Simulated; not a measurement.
# MgSe (P6_3mc): notebook, part 2 of 2

The steps go on from the part before.

**5. Single point, LDA, 25.78 Å³/atom (volume scaled by 0.98)**

input.yaml

```yaml
crystal:
  lattice:
    - [4.1931343649, 0.0, 0.0]
    - [-2.0965671825, 3.6313608815, 0.0]
    - [0.0, 0.0, 6.7709666674]
  atoms:
    - { symbol: Se, position: [0.3333333333, 0.6666666667, 0.37668776] }
    - { symbol: Se, position: [0.6666666667, 0.3333333333, 0.87668776] }
    - { symbol: Mg, position: [0.3333333333, 0.6666666667, 0.99831224] }
    - { symbol: Mg, position: [0.6666666667, 0.3333333333, 0.49831224] }
hamiltonian:
  xc: lda
  pseudopotentials: { kind: paw }
kpoints:
  mp_grid: { grid: [7, 7, 4] }
scf:
  occupations: { method: fermi_dirac, width: 0.05 }
output:
  forces: true
  stress: true
  eigenvalues: true
```

Started as:

```bash
$ dft run input.yaml --threads 2 --pin off --max-ram 5632MiB --backend cpu --events-out ev --progress --plain --runs-dir out
```

Run time: 4.4 s. Hardware: 2 threads of Intel Xeon at 2.70GHz, shared host; peak memory 0.37 GiB.

The run converged. Its results:

| Quantity | Value |
| --- | --- |
| Free energy | -14574.6899 eV |
| Pressure | -0.9 GPa |
| Largest force | 0.010 eV/Å |
| Band gap on the k mesh | 2.48 eV, direct |

Caveat: odd divisions of the mesh miss points on the zone boundary, where band edges often lie, so the gap on the mesh can be too wide; the PAW data sets come from PBE, with cores solved anew for the run's functional, which leaves a small shift of forces and pressure.

**6. Single point, LDA, 26.30 Å³/atom**

input.yaml, as its differences from that of step 5:

```diff
@@ -2,5 +2,5 @@
   lattice:
-    - [4.1931343649, 0.0, 0.0]
-    - [-2.0965671825, 3.6313608815, 0.0]
-    - [0.0, 0.0, 6.7709666674]
+    - [4.2214672133, 0.0, 0.0]
+    - [-2.1107336067, 3.655897848, 0.0]
+    - [0.0, 0.0, 6.81671783]
   atoms:
```

Potentials or basis: built-in PAW.

Started as:

```bash
$ dft run input.yaml --threads 2 --pin off --max-ram 5632MiB --backend cpu --events-out ev --progress --plain --runs-dir out
```

It took 4.3 s on 2 threads of Intel Xeon at 2.70GHz, shared host; peak memory 0.37 GiB.

The run converged. Its results:

```
Free energy            : -14574.6719 eV
Pressure               : -1.8 GPa
Largest force          : 0.008 eV/Å
Band gap on the k mesh : 2.39 eV, direct
```

Caveat: odd divisions of the mesh miss points on the zone boundary, where band edges often lie, so the gap on the mesh can be too wide; the PAW data sets come from PBE, with cores solved anew for the run's functional, which leaves a small shift of forces and pressure.

**7. Single point, LDA, 26.83 Å³/atom (volume scaled by 1.02)**

input.yaml, as its differences from that of step 6:

```diff
@@ -2,5 +2,5 @@
   lattice:
-    - [4.2214672133, 0.0, 0.0]
-    - [-2.1107336067, 3.655897848, 0.0]
-    - [0.0, 0.0, 6.81671783]
+    - [4.2494247646, 0.0, 0.0]
+    - [-2.1247123823, 3.6801097976, 0.0]
+    - [0.0, 0.0, 6.8618629723]
   atoms:
@@ -21 +21,5 @@
   eigenvalues: true
+  write_density: true
+  write_potential: true
+  elf: true
+  volumetric_format: npy
```

Started as:

```bash
$ dft run input.yaml --threads 2 --pin off --max-ram 5632MiB --backend cpu --events-out ev --progress --plain --runs-dir out
```

It took 6 s on 2 threads of Intel Xeon at 2.70GHz, shared host; peak memory 0.39 GiB.

The run converged. Its results:

```
Free energy            : -14574.6427 eV
Pressure               : -2.6 GPa
Largest force          : 0.006 eV/Å
Band gap on the k mesh : 2.31 eV, direct
```

Caveat: odd divisions of the mesh miss points on the zone boundary, where band edges often lie, so the gap on the mesh can be too wide; the PAW data sets come from PBE, with cores solved anew for the run's functional, which leaves a small shift of forces and pressure.

**8. Single point, LDA, 27.35 Å³/atom (volume scaled by 1.04)**

input.yaml, as its differences from that of step 7:

```diff
@@ -2,5 +2,5 @@
   lattice:
-    - [4.2494247646, 0.0, 0.0]
-    - [-2.1247123823, 3.6801097976, 0.0]
-    - [0.0, 0.0, 6.8618629723]
+    - [4.2770192051, 0.0, 0.0]
+    - [-2.1385096026, 3.7040072841, 0.0]
+    - [0.0, 0.0, 6.9064217727]
   atoms:
@@ -21,5 +21 @@
   eigenvalues: true
-  write_density: true
-  write_potential: true
-  elf: true
-  volumetric_format: npy
```

Started as:

```bash
$ dft run input.yaml --threads 2 --pin off --max-ram 5632MiB --backend cpu --events-out ev --progress --plain --runs-dir out
```

Run time: 3.7 s. Hardware: 2 threads of Intel Xeon at 2.70GHz, shared host; peak memory 0.37 GiB.

The run converged. Its results:

- Free energy: -14574.6032 eV
- Pressure: -3.4 GPa
- Largest force: 0.004 eV/Å
- Band gap on the k mesh: 2.23 eV, direct

Caveat: odd divisions of the mesh miss points on the zone boundary, where band edges often lie, so the gap on the mesh can be too wide; the PAW data sets come from PBE, with cores solved anew for the run's functional, which leaves a small shift of forces and pressure.

**9. Single point, LDA, 27.88 Å³/atom (volume scaled by 1.06)**

input.yaml, as its differences from that of step 8:

```diff
@@ -2,5 +2,5 @@
   lattice:
-    - [4.2770192051, 0.0, 0.0]
-    - [-2.1385096026, 3.7040072841, 0.0]
-    - [0.0, 0.0, 6.9064217727]
+    - [4.3042621001, 0.0, 0.0]
+    - [-2.1521310501, 3.7276003233, 0.0]
+    - [0.0, 0.0, 6.9504129063]
   atoms:
```

Potentials or basis: built-in PAW.

Started as:

```bash
$ dft run input.yaml --threads 2 --pin off --max-ram 5632MiB --backend cpu --events-out ev --progress --plain --runs-dir out
```

It took 4 s on 2 threads of Intel Xeon at 2.70GHz, shared host; peak memory 0.38 GiB.

The run converged. Its results:

| Item | Value |
| --- | --- |
| Free energy | -14574.5545 eV |
| Pressure | -4.0 GPa |
| Band gap on the k mesh | 2.15 eV, direct |

Caveat: odd divisions of the mesh miss points on the zone boundary, where band edges often lie, so the gap on the mesh can be too wide; the PAW data sets come from PBE, with cores solved anew for the run's functional, which leaves a small shift of forces and pressure.

**10. Equation of state, LDA**

This step only gathers the single runs of the series.

What came out:

| Item | Value |
| --- | --- |
| Equilibrium volume | 25.30 Å³/atom |
| Bulk modulus at fixed shape and positions | 51 GPa |
| Pressure derivative of the bulk modulus | 4.1 |

Energy against volume, from the lowest point:
```
volume (Å³/atom)  energy (meV/atom)
          24.723               2.19
          25.249               0.00
          25.775               1.33
          26.301               5.81
          26.827              13.13
          27.353              23.01
          27.879              35.18
```

Caveat: the cell was scaled at fixed shape and fractional positions, which overstates the stiffness of a crystal with free parameters, most of all of layers and chains.
